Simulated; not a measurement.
## Trends among crystals of one structure type (Pm-3m)

All 4 crystals share space group Pm-3m (No. 221) and the same kinds of sites, 2 atoms in the primitive cell. They are database entries and needn't be the stable phases. The set is a selection: crystals with unstable modes on a coarse mesh or in a metal were left out. Cells are relaxed by PAW under the functional.

Quantity: harmonic phonons by finite displacements (no LO-TO term; negative means unstable), on a 2×2×2 q mesh. Level: PBEsol, all-electron LAPW, scalar-relativistic.

```tsv
crystal	cell (conventional)	k mesh	smearing (eV)	highest mode (cm⁻¹)	lowest at X (cm⁻¹)	lowest at M (cm⁻¹)	lowest at R (cm⁻¹)	highest at Γ (cm⁻¹)
TlCl	a = 3.769 Å	6×6×6	none	?	?	?	?	?
YTl	a = 3.735 Å	8×8×8	0.05	169	57.1	43.5	89.5	101
TlI	a = 4.133 Å	6×6×6	none	83.0	22.1	17.5	37.1	32.4
BaZn	a = 3.993 Å	10×10×10	0.10	105	59.1	36.0	66.5	105
```

Question: What did the calculation give for TlCl?

Answer: highest mode = 166 cm⁻¹, lowest at X = 15.9 cm⁻¹, lowest at M = 3.1 cm⁻¹, lowest at R = 44.4 cm⁻¹, highest at Γ = 50.5 cm⁻¹.

Caveats: no spin-orbit coupling on heavy atoms (TlCl, YTl, TlI); a very soft zone-boundary mode, near an instability or sensitive to the mesh (TlCl, TlI); responses of metals move with mesh and smearing (YTl, BaZn).

Run times: 4 of the runs behind this (PBEsol phonon) needed 71 s to 19 min of wall time each, on 1 to 2 threads of various Arm Neoverse and Intel Xeon processors. Launch command of the longest: `dft run input.yaml --threads 1 --pin off --max-ram 3072MiB --backend cpu --events-out ev --progress --plain --runs-dir out`. The hosts were shared with other jobs. The program was a development build.
